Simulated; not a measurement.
# AlGaN2 (P-4m2), tetragonal deformation path

All numbers below come from DFT PBE, scalar-relativistic, plane waves, PAW. Cutoff 420 eV, Γ-centred 8×8×6 k-points, Gaussian smearing of 0.05 eV. No spin polarisation. Energies are free energies at this smearing, counted from the undisturbed cell; pressure is positive in compression.

The starting cell (as given, not relaxed at this level; it stands at 5.1 GPa, and it needn't be the usual structure):

```xyz
4
Lattice="3.1409 0.0000 0.0000 0.0000 3.1409 0.0000 0.0000 0.0000 4.4238" Properties=species:S:1:pos:R:3 pbc="T T T"
Al    1.5704    1.5704    2.2119
Ga    0.0000    0.0000    0.0000
N     1.5704    0.0000    3.2660
N     0.0000    1.5704    1.1579
```

At fixed volume and fractional coordinates, lengths along (0.000, 0.000, 1.000) are scaled against those across it; ρ is that ratio over its starting value.

```
    ρ  ΔE (meV/atom) pressure (GPa) gap on the mesh (eV)
0.800           98.2               ?                     ?
0.850           56.4             2.7                  2.61
0.920           16.8             4.4                  2.84
0.960            4.3             4.9                  2.88
1.000            0.0             5.1                  2.84
1.050            7.4             5.0                  2.75
1.100           30.6               ?                     ?
1.200          129.1             3.3                  2.20
1.300          301.6             1.8                  1.48
```

Question: Give the withheld values.

Answer: pressure (GPa) at ρ = 0.800: 0.8; gap on the mesh (eV) at ρ = 0.800: 2.40; pressure (GPa) at ρ = 1.100: 4.6; gap on the mesh (eV) at ρ = 1.100: 2.63.

Time and hardware: 9 of the runs behind this (PBE single point; inputs of 4 atoms) took 2 to 2.7 s of wall time each (median 2.1 s), on one thread (processor not recorded). Launch command: `dft run input.yaml --threads 1 --pin off --max-ram 1228MiB --backend cpu --events-out ev --progress --plain --runs-dir out`. The program was a development build.
